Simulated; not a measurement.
Crystal: HgS.

```
CELL_PARAMETERS angstrom
4.14500 0.00000 0.00000
-2.07250 3.58968 0.00000
0.00000 0.00000 9.49600
ATOMIC_POSITIONS crystal
Hg 0.28020 0.28020 0.00000
Hg 0.00000 0.71980 0.33333
Hg 0.71980 0.00000 0.66667
S 0.51110 0.51110 0.50000
S 0.00000 0.48890 0.83333
S 0.48890 0.00000 0.16667
```

Measurements of this composition are mostly on another form, of space group No. 152.

Base run:

| Item | Value |
| --- | --- |
| Program | unnamed code |
| Functional | LDA |
| Potentials or basis | built-in PAW |
| Cutoff | 420 eV (not typed: the program's choice for these potentials) |
| k mesh | 8 × 8 × 3 |
| Occupations | fermi-dirac, width 0.05 eV |
| Spin | no spin polarisation |

Its results: band gap on the k mesh 1.29 eV, indirect (least direct gap 1.32 eV); pressure -1.8 GPa; largest force 0.049 eV/Å.

Problem. The run is repeated on the same cell with these changes: functional from LDA to PBE. What comes out?

Solution. Band gap on the k mesh 1.42 eV, indirect (least direct gap 1.45 eV); pressure 4.2 GPa; largest force 0.336 eV/Å.

PBE binds less tightly than LDA, so the same cell stands under more pressure.

Caveats: spin-orbit coupling is left out, which moves the levels of the heavy elements; the PAW data sets come from PBE, with cores solved anew for the run's functional, which leaves a small shift of forces and pressure (some runs).

Wall time of the runs with 6 atoms in the input: PBE band structure, 60 s; LDA band structure, 78 s. They ran on one thread of Intel Xeon at 2.3 GHz. Launch command: `dft run input.yaml --threads 1 --pin off --max-ram 3584MiB --backend cpu --events-out ev --progress --plain --runs-dir out`. Each time covers all that its run computed. The hosts were shared, so the times are rough. The program was a development build.
